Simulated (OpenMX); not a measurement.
**TlCl under changes of volume**

One of the cells (28.179 Å³/atom); the others are scaled copies at fixed shape and fractional positions:

```xyz
2
Lattice="3.8340 0.0000 0.0000 0.0000 3.8340 0.0000 0.0000 0.0000 3.8340" Properties=species:S:1:pos:R:3 pbc="T T T"
Tl    0.0000    0.0000    0.0000
Cl    1.9170    1.9170    1.9170
```

* Program: OpenMX 3.8.5
* Functional: LDA
* Potentials or basis: OpenMX 2013 LDA set, Tl8.0-s3p2d2f1, Cl7.0-s2p2d1f1, fixed grid of 50 × 50 × 50 points
* k mesh: 7 × 7 × 7
* Occupations: fermi-dirac, width 0.05 eV
* Spin: no spin polarisation

```tsv
volume (Å³/atom)	energy over the lowest point (meV/atom)	gap on the mesh (eV)
26.488	0.00	2.31
27.052	5.54	2.33
27.615	12.95	2.35
28.179	?	?
28.743	32.74	2.40
29.306	44.61	2.42
29.870	57.60	2.43
```

Problem. What does the run at 28.179 Å³/atom give?

Solution. Energy over the lowest point 22.12 meV/atom; gap on the mesh 2.38 eV.

Worked out: A Birch-Murnaghan fit of order 3 (a polynomial in V^(-2/3)) to the other rows has no minimum within the range. It gives 22.12 meV/atom at 28.179 Å³/atom, against the run's 22.12. A straight line through the other rows of the gap, of slope 1.05 eV per unit of ln V (its deformation potential), gives 2.37 eV, against the run's 2.38.

Energies are extrapolated to zero smearing.

Caveats: the basis has few d functions beyond the semicore shells, which can make volumes several per cent too large; spin-orbit coupling is left out, which as a rule narrows the gap of such compounds by several tenths of an eV; an odd mesh through Γ misses points on the zone boundary, where band edges often lie; the basis of atomic orbitals isn't converged, which shifts pressures, moduli and gaps.

Run times: 7 timed runs behind this (LDA single point; inputs of 2 atoms) took 3.1 to 4.4 min of wall time each (median 3.4 min), on one thread of Intel Xeon Platinum 8259CL (Skylake/Cascade Lake). Launch command: `openmx TlCl.dat -nt 1 > TlCl.std`. The hosts were shared with other jobs, which can slow a run.
